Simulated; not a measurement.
Here is a calculation.

The input input.yaml:

```yaml
crystal:
  lattice:
    - [3.5280658036, 0.0, 0.0]
    - [-1.7640329018, 3.0553946121, 0.0]
    - [0.0, 0.0, 5.7730268628]
  atoms:
    - { symbol: Se, position: [0.3333333333, 0.6666666667, 0.24714899] }
    - { symbol: Se, position: [0.6666666667, 0.3333333333, 0.75285101] }
    - { symbol: Cr, position: [0.0, 0.0, 0.0], spin: 3.0 }
hamiltonian:
  xc: pbesol
  pseudopotentials: { kind: paw }
  dispersion: d4
magnetization:
  spin_polarized: true
kpoints:
  mp_grid: { grid: [9, 9, 5] }
scf:
  occupations: { method: fermi_dirac, width: 0.05 }
output:
  forces: true
  stress: true
relax:
  f_tol: 0.01
  max_steps: 40
  cell: { stress_tol: 0.05 }
```

Potentials or basis: built-in PAW.

The run is started by

```console
$ dft run input.yaml --threads 2 --pin off --max-ram 5632MiB --backend cpu --events-out ev --progress --plain --runs-dir out
```

Q: Predict the absolute moment.

A: 2.87 μB per cell.

Q: Predict the relaxed cell.

A: a = 3.406 Å, b = 3.406 Å, c = 5.468 Å, α = 90.00°, β = 90.00°, γ = 120.00°.

Q: Predict the net moment.

A: 2.15 μB per cell.

Step by step:
```
step  energy change (eV)  largest force (eV/Å)  volume (Å³)
   1              0.0000                0.1065        62.23
   2             -0.1242                0.3688        54.21
   3             -0.1361                0.0718        55.47
   4             -0.1385                0.0024        55.03
   5             -0.1387                0.0212        54.93
   6             -0.1388                0.0006        54.93
   7             -0.1375                0.0009        54.93
```

Caveat: the plane-wave basis is chosen anew once the cell has moved, so the energies of steps on either side of that aren't comparable; a cell with one magnetic atom can't hold antiferromagnetic order, which such compounds often take; the PAW data sets come from PBE, with cores solved anew for the run's functional, which leaves a small shift of forces and pressure.

Timing: the PBEsol+D4 cell relaxation behind this (3 atoms in its input) took 18 s on 2 threads of Intel Xeon 6975P-C (Granite Rapids), with a peak memory of 0.48 GiB. The host was shared with other jobs. The program was a development build.
